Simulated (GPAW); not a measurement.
CdSe (Cadmoselite):

```
Cd Se
1.0
     4.30000    0.00000    0.00000
    -2.15000    3.72391    0.00000
     0.00000    0.00000    7.02000
Cd Se
2 2
Direct
  0.66667 0.33333 0.50000
  0.33333 0.66667 0.00000
  0.66667 0.33333 0.88500
  0.33333 0.66667 0.38500
```

```yaml
Program: GPAW 26.7.0
Task: relaxation of cell and atoms
Functional: PBEsol
Dispersion: D3
Potentials_or_basis: PAW data sets generated in the run's folder for this functional
Cutoff: 600 eV
Basis: pw
k_mesh: 5 × 5 × 3
Occupations: fermi-dirac, width 0.05 eV
Spin: no spin polarisation
```

At the start: pressure -1.8 GPa; volume 28.10 Å³/atom.

Task: Where does the relaxation end?

Result: Over 7 steps the energy falls by 10.2 meV/atom and the volume is 27.12 Å³/atom (-3.5 %); space group P6_3mc (No. 186, to 0.05 Å).

Step by step:
```csv
step,energy change (eV),largest force (eV/Å),pressure (GPa),volume (Å³)
1,0.0000,0.2521,-1.78,112.41
2,-0.0085,0.2231,-1.64,112.03
3,-0.0369,0.1393,-0.06,108.66
4,-0.0395,0.0266,-0.43,109.34
5,-0.0398,0.0309,-0.34,109.17
6,-0.0406,0.0186,-0.03,108.56
7,-0.0407,0.0040,0.01,108.49
```

Final structure:
```
Cd Se
1.0
     4.26114    0.00000    0.00000
    -2.13057    3.69026    0.00000
     0.00000    0.00000    6.89911
Cd Se
2 2
Direct
  0.66667 0.33333 0.50368
  0.33333 0.66667 0.00368
  0.66667 0.33333 0.88132
  0.33333 0.66667 0.38132
```

Caveat: the real-space grid changes only in steps as the cell moves.

Cost: a run of the PBEsol+D3 cell relaxation behind this (4 atoms in its input) needed 93 s on one thread of Intel Xeon 6975P-C (Granite Rapids). The host was shared with other jobs.
